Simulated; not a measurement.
Runs of the program on P. It takes space group Cmce (No. 64, orthorhombic). The conventional cell has a = 3.295 Å, b = 10.930 Å, c = 4.544 Å, α = 90.00°, β = 90.00°, γ = 90.00°. P (site symmetry m) has 3 P at 2.20 to 2.25 Å as nearest neighbours.

```csv
task,level,potentials or basis,spin,fixed moment (μB),cell,k mesh,cutoff (eV),smearing,sphere radius (all atoms),empty bands summed for spectra up to,optics k mesh,broadening,scf convergence dr2 threshold,basis error allowed,other keys,mesh quality,gap on the mesh (eV),pressure (GPa),largest force (eV/Å)
relaxation of the atoms,r2SCAN+D3(BJ),"all-electron LAPW, scalar-relativistic",off,-,atoms relaxed from: atoms moved at random,6 × 6 × 4,-,fermi-dirac 0.01 eV,0.946 Å,-,-,-,-,0.001 eV/atom,hamiltonian.pseudopotentials.lapw.muffin_tin_radii = 0.946,not flagged,0.22,-0.9,0.01
optical spectrum,PBE,"all-electron LAPW, non-relativistic",off,-,volume scaled by 1.04,-,213,fixed,-,14 eV,8 × 8 × 6,0.1 eV,-,0.002 eV/atom,-,not flagged,0.18,-,-
elastic constants,PBE+D4,"all-electron LAPW, scalar-relativistic",off,-,as given,-,271,fermi-dirac 0.1 eV,-,-,-,-,1e-11,0.001 eV/atom,scf.convergence.dr2_threshold = 1e-11,not flagged,0.10,-0.7,(c)
single point,PBE,"all-electron LAPW, scalar-relativistic",off,-,as given,6 × 6 × 4,221,fermi-dirac 0.04 eV,-,-,-,-,-,0.002 eV/atom,-,not flagged,0.10,2.1,0.34
projected density of states,PBEsol-PBE,"all-electron LAPW, non-relativistic","collinear, ferromagnetic start, moments held on the sites",-,volume scaled by 0.96,8 × 8 × 6,257,cold 0.05 eV,-,-,-,-,-,0.001 eV/atom,-,not flagged,-,-,0.99
single point,PBE,"all-electron LAPW, scalar-relativistic",off,-,as given,3 × 3 × 2,221,fermi-dirac 0.02 eV,-,-,-,-,-,0.002 eV/atom,-,coarse,(a),(b),0.36
density of states,LDA,"all-electron LAPW, scalar-relativistic","collinear, antiferromagnetic start",1.0,volume scaled by 1.15,8 × 8 × 6,195,gaussian 0.15 eV,-,-,-,-,-,0.002 eV/atom,-,not flagged,-,-8.9,0.68
single point,B88-PBE,all-electron PAW datasets made for the crystal,off,-,as given,-,240,fermi-dirac 0.05 eV,-,-,-,-,-,-,-,not flagged,0.10,2.1,0.34
```

Estimate the missing entries.

(a) 0.65; (b) 2.4; (c) 0.35.

Caveats: some runs use coarse meshes; the dispersion damping was fitted for another functional or another form of the correction (some runs); local fields are left out (some runs); independent-particle spectra lack excitons (some runs); a metal's response needs a denser mesh (some runs); the SCF stop doesn't bound the stress (some runs); each atom's moment is held at its typed value, so this isn't a free magnetic state (some runs); an odd mesh through Γ misses points on the zone boundary, where band edges often lie (some runs).

The runs don't all hold the same shells in valence.

Timing: 8 timed runs behind this (inputs of 4 atoms) needed 2 s to 5.7 min of wall time each (median 66 s), on 2 threads of Arm Neoverse V1. Of these: PBE single point (2 runs), 2 to 7.5 s each; B88-PBE single point, 6.1 s; r2SCAN+D3(BJ) relaxation, 2.9 min; PBE+D4 elastic-constant run, 5.7 min. Launch command of the longest: `dft run input.yaml --threads 2 --pin off --max-ram 5120MiB --backend cpu --events-out ev --progress --plain --runs-dir out`. Each time covers all that its run computed. The hosts were shared, and the program was a development build.
